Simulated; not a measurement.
The system is CuPt.

```
Pt Cu
1.0
     1.36230    0.78652    4.24445
    -1.36230    0.78652    4.24445
     0.00000   -1.57305    4.24445
Pt Cu
1 1
Direct
  0.50000 0.50000 0.50000
  0.00000 0.00000 0.00000
```

The cell comes from a database or a generator and needn't be the stable form of this composition.

Program: an electronic-structure code. Alike in all runs: potentials or basis built-in PAW; no spin polarisation; cell as given.

Problem. Order these runs on this cell by their pressure, lowest first.
A. level LDA; k mesh 11 × 11 × 11; cutoff (eV) 420; smearing gaussian 0.05 eV; mesh quality not flagged
B. level r2SCAN; k mesh 7 × 7 × 7; cutoff (eV) 500; smearing fermi-dirac 0.05 eV; points for each segment of the path 14; mesh quality coarse
C. level PBEsol; k mesh 11 × 11 × 11; cutoff (eV) 420; smearing fermi-dirac 0.05 eV; points for each segment of the path 14; mesh quality not flagged

Solution. A (-9.6 GPa), C (-3.9 GPa), B (-0.2 GPa).

Caveats: some runs use coarse meshes; the PAW data sets come from PBE, with cores solved anew for the run's functional, which leaves a small shift of forces and pressure.

Not every run made on this cell is shown here.

Wall times with 2 atoms in the input: LDA single point, 2.7 s on 2 threads of Arm Neoverse V1; PBEsol band structure, 4.3 s on 2 threads of AMD EPYC 7R13 (Zen 3); r2SCAN band structure, 5 s on 2 threads of Intel Xeon Platinum 8259CL (Skylake/Cascade Lake). Each time covers all that its run computed. The hosts were shared, so the times are rough. The program was a development build.
